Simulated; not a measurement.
**Relaxation of CrCuO2, step by step**

Level of theory: DFT, PBE, scalar-relativistic, collinear spin; plane waves to 420 eV with PAW datasets, Γ-centred 14×14×14 mesh, 0.05 eV Gaussian smearing. The datasets are the program's generated set soft_2.

The chain of runs began from a cell as deposited in COD, expanded in volume.

```yaml
crystal:
  lattice:
    - [1.4916392529, 0.8611983243, 5.7189370162]
    - [-1.4916392529, 0.8611983243, 5.7189370162]
    - [0.0, -1.7223966484, 5.7189370162]
  atoms:
    - { symbol: Cr, position: [0.5, 0.5, 0.5], spin: 4.0 }
    - { symbol: Cu, position: [0.0, 0.0, 0.0], spin: 1.0 }
    - { symbol: O, position: [0.10792, 0.10792, 0.10792] }
    - { symbol: O, position: [0.89208, 0.89208, 0.89208] }
basis:
  ecutwfc: 420
  ecutrho_ratio: 4
kpoints:
  mp_grid: { grid: [14, 14, 14] }
hamiltonian:
  xc: pbe
scf:
  occupations: { method: gaussian, width: 0.05 }
output:
  forces: true
  stress: true
  eigenvalues: true
  populations: true
magnetization:
  spin_polarized: true
relax:
  f_tol: 0.01
  max_steps: 60
  cell: { stress_tol: 0.04 }
```

Launched as:
```sh
dft run input.yaml --threads 4 --pin off --max-ram 7168MiB --backend cpu --events-out ev --progress --plain --runs-dir out
```

Positions (Å) and forces (eV/Å) at the first step:

```xyz
4
Lattice="1.492 0.861 5.719 -1.492 0.861 5.719 0.000 -1.722 5.719" Properties=species:S:1:pos:R:3:forces:R:3 pbc="T T T"
Cr    0.000    0.000    8.578    0.000    0.000    0.000
Cu    0.000    0.000    0.000    0.000    0.000    0.000
O     0.000    0.000    1.852    0.000    0.000    0.055
O     0.000    0.000   15.305    0.000    0.000   -0.055
```

Question: Where does the relaxation end?

Answer: After 6 further evaluations the energy is 1.8 meV/atom lower and the largest force component 0.001 eV/Å; space group R-3m.
```xyz
4
Lattice="1.506 0.870 5.704 -1.506 0.870 5.704 0.000 -1.739 5.704" Properties=species:S:1:pos:R:3 pbc="T T T"
Cr    0.000    0.000    8.556
Cu    0.000    0.000    0.000
O     0.000    0.000    1.856
O     0.000    0.000   15.257
```

The course:

| step | E − E(end) (meV/atom) | largest force component (eV/Å) | P (GPa) | a (Å) | b (Å) | c (Å) | accepted |
| --- | --- | --- | --- | --- | --- | --- | --- |
| 1 | 1.80 | 0.055 | 2.23 | 5.973 | 5.973 | 5.973 | yes |
| 2 | 0.74 | 0.014 | 0.83 | 5.961 | 5.961 | 5.961 | yes |
| 3 | 0.81 | 0.002 | 0.03 | 5.964 | 5.964 | 5.964 | yes |
| 4 | 0.82 | 0.002 | 0.00 | 5.964 | 5.964 | 5.964 | yes |
| 5 | 0.01 | 0.002 | 0.12 | 5.964 | 5.964 | 5.964 | yes |
| 6 | 0.05 | 0.001 | 0.00 | 5.963 | 5.963 | 5.963 | yes |
| 7 | 0.00 | 0.001 | 0.00 | 5.963 | 5.963 | 5.963 | yes |

Late in the path the plane-wave basis is renewed for the changed cell, which shifts energy and pressure at the same geometry (Pulay error), so rows before the renewal hold an offset.

Step 3 in full:

```xyz
4
Lattice="1.505 0.869 5.705 -1.505 0.869 5.705 0.000 -1.738 5.705" Properties=species:S:1:pos:R:3:forces:R:3 pbc="T T T"
Cr    0.000    0.000    8.557    0.000    0.000    0.000
Cu    0.000    0.000    0.000    0.000    0.000    0.000
O     0.000    0.000    1.855    0.000    0.000    0.002
O     0.000    0.000   15.259    0.000    0.000   -0.002
```

It ran for 89 s on 4 threads of Arm Neoverse V2, on a shared host, peak memory 0.83 GiB.

